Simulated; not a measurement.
# LaS: the effect of Hubbard term

Slab: LaS, a slab with vacuum.

```
La S
1.0
     4.07550    0.00000    0.00000
     0.00000    4.07550    0.00000
     0.00000    0.00000   10.60026
La S
2 2
Direct
  0.50000 0.00000 0.37841
  0.00000 0.50000 0.62159
  0.00000 0.50000 0.34544
  0.50000 0.00000 0.65456
```

Alike in all runs:

| Quantity | Value |
| --- | --- |
| Program | unnamed code |
| Task | band structure |
| Functional | r2SCAN |
| Potentials or basis | built-in PAW |
| Cutoff | 500 eV (not typed: the program's choice for these potentials) |
| k mesh | 7 × 7 × 3 |
| Occupations | fermi-dirac, width 0.05 eV |
| Spin | no spin polarisation |
| Path | [["G", "X", "M", "G", "Z", "R", "A", "Z"], ["X", "R"], ["M", "A"]] |
| Points for each segment of the path | 14 |
| Hubbard projectors | ortho-atomic (the default) |
| Double counting | fll (the default) |

```tsv
Hubbard term	largest force (eV/Å)
none	0.05
La f U = 1 eV	0.09
La f U = 2 eV	?
La f U = 3 eV	0.15
La f U = 4 eV	0.18
La f U = 5 eV	0.20
La f U = 6 eV	0.22
La f U = 8 eV	0.26
```

**Question.** What does the run with Hubbard term La f U = 2 eV give?

**Answer.** Largest force 0.12 eV/Å.

Worked out: A parabola through the other rows of the largest force, of slope 0.0313 eV/Å per eV there, gives 0.12 eV/Å, against the run's 0.12.

Caveats: the magnetic or orbital state may not be the lowest; the PAW data sets come from PBE, with cores solved anew for the run's functional, which leaves a small shift of forces and pressure; U without spin polarisation on a metal has little footing (some runs).

Wall time of the runs with 4 atoms in the input: r2SCAN+U band structure (7 runs), 15 to 23 s each; r2SCAN band structure, 20 s. They ran on 2 threads of Intel Xeon Platinum 8488C (Sapphire Rapids). Launch command: `dft run input.yaml --threads 2 --pin off --max-ram 5632MiB --backend cpu --events-out ev --progress --plain --runs-dir out`. Each time covers all that its run computed. The hosts were shared, so the times are rough. The program was a development build.
